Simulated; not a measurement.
**What moves the field gradients of TiP₂S₆?**

Cell of run 1: an entry of the Crystallography Open Database (COD), atoms as given.

Space group Fdd2 (No. 43); a = 7.4400, b = 10.8420, c = 21.5350 Å.

| site | Wyckoff | site symmetry | x | y | z |
| --- | --- | --- | --- | --- | --- |
| Ti | 8a | ..2 | 0.5000 | 0.5000 | 0.6001 |
| P | 16b | 1 | 0.3657 | 0.8137 | 0.1907 |
| S7 | 16b | 1 | 0.2562 | 0.4859 | 0.6764 |
| S11 | 16b | 1 | 0.4862 | 0.7742 | 0.2715 |
| S15 | 16b | 1 | 0.4851 | 0.7228 | 0.6126 |

One atom of each set is listed; the run and its k-mesh use a cell of 18 atoms with edges of 12.06, 11.39, 6.57 Å.

Relaxed positions (PBE, cell held):

Ti (0.5000, 0.5000, 0.5993)
P (0.3635, 0.8149, 0.1893)
S7 (0.2576, 0.4857, 0.6760)
S11 (0.4870, 0.7777, 0.2720)
S15 (0.4809, 0.7223, 0.6144)

All runs are DFT with the program (plane waves and PAW, scalar-relativistic unless spin–orbit coupling is named, Γ-centred meshes, Fermi–Dirac smearing where given) in this cell. Start moments of run 1 as typed (μB): 2 on each Ti, none on the rest.

Run 1: PBE, parallel start moments, atoms as given; 420 eV, 5×5×5 k-points, smearing 0.02 eV.
Run 2: PBE, parallel start moments, atoms relaxed; 420 eV, 5×5×5 k-points, smearing 0.02 eV.
Run 3: r2SCAN, parallel start moments, at the relaxed atoms; 500 eV, 5×5×5 k-points, smearing 0.02 eV.
Run 4: PBE, parallel start moments, at the relaxed atoms; 550 eV, 5×5×5 k-points, smearing 0.02 eV.

```
run    P V_zz (η)   S7 V_zz (η)  S11 V_zz (η)  S15 V_zz (η)
  1  -0.81 (0.72)  16.74 (0.32)  16.55 (0.20)  16.97 (0.31)
  2             ?             ?             ?             ?
  3  -0.57 (0.54)  16.37 (0.34)  17.31 (0.20)  16.27 (0.35)
  4  -0.50 (0.77)  16.12 (0.30)  17.11 (0.17)  16.01 (0.34)
```

V_zz in 10²¹ V/m²; 4 of the 5 sets of like atoms are followed.

**Question.** Estimate the row of run 2.

**Answer.** P: -0.50 (0.77); S7: 16.12 (0.30); S11: 17.11 (0.17); S15: 16.01 (0.34). It lies nearest to run 4, from whose tensors on these sites it differs by 0.00 at most (largest principal value of the difference). Taken one at a time, the positions of the atoms (as given or relaxed) move the tensors on these sites by up to 1.97 (largest principal value of the change, on S15), the functional (r2SCAN with its higher cutoff) by 0.53 (S15), the cutoff by 0.00. On P V_xx and V_yy change places between runs (or their axes turn by over 50°), so η hides a larger change.

In run 3 the program didn't check the stability of the electronic state in full, so a lower one may lie near. In runs 1, 2, 3, 4 the start moments die out. In runs 1, 3 the atoms aren't at the calculated equilibrium (largest force 1.1, 0.30 eV/Å).

Time and hardware: 4 timed runs behind this (inputs of 18 atoms) took 83 s to 3.7 min of wall time each, on 4 threads of Intel Xeon Platinum 8488C (Sapphire Rapids). Launch command: `dft run input.yaml --threads 4 --pin off --max-ram 8192MiB --backend cpu --events-out ev --progress --plain --runs-dir out`. The hosts were shared, so the times are rough. The program was a development build.
